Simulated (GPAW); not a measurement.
The system is Na2Te.

```
Te Na
1.0
     0.00000    3.65700    3.65700
     3.65700    0.00000    3.65700
     3.65700    3.65700    0.00000
Te Na
1 2
Direct
  0.00000 0.00000 0.00000
  0.75000 0.75000 0.75000
  0.25000 0.25000 0.25000
```

```yaml
Program: GPAW 26.7.0
Task: single point
Functional: PBE
Potentials_or_basis: GPAW PAW data sets (gpaw-data 1.2.1)
Cutoff: 800 eV
Basis: pw
k_mesh: 6 × 6 × 6
Occupations: fermi-dirac, width 0.05 eV
Spin: no spin polarisation
```

On this cell: pressure 0.1 GPa; largest force zero by symmetry; band gap on the k mesh 2.06 eV, direct.

The same run follows on a disturbed copy (atoms moved at random, drawn with an rms of 0.05 Å):

```
Te Na
1.0
     0.00000    3.65700    3.65700
     3.65700    0.00000    3.65700
     3.65700    3.65700    0.00000
Te Na
1 2
Direct
  0.99207 0.00414 0.99864
  0.74401 0.74816 0.75165
  0.24793 0.23981 0.24762
```

Q: What does the disturbed cell give?

A: The energy moves by +1.1 meV/atom; pressure 0.1 GPa; largest force 0.092 eV/Å; band gap on the k mesh 2.05 eV, direct.

Forces in eV/Å, atoms in the order of the input:
```
Te  -0.072  0.034 -0.047
Na  -0.007 -0.020  0.010
Na   0.079 -0.013  0.037
```

Stress tensor (GPa, compression positive):
```
0.14 0.03 0.01
0.03 0.15 0.09
0.01 0.09 0.14
```

Caveats: spin-orbit coupling is left out, which moves the levels of the heavy elements.

Run times: of two timed runs behind this (PBE single point; inputs of 3 atoms), the shorter needed 30 s of wall time and the longer 3.1 min, on one thread of Arm Neoverse V2. The hosts were shared, so the times are rough.
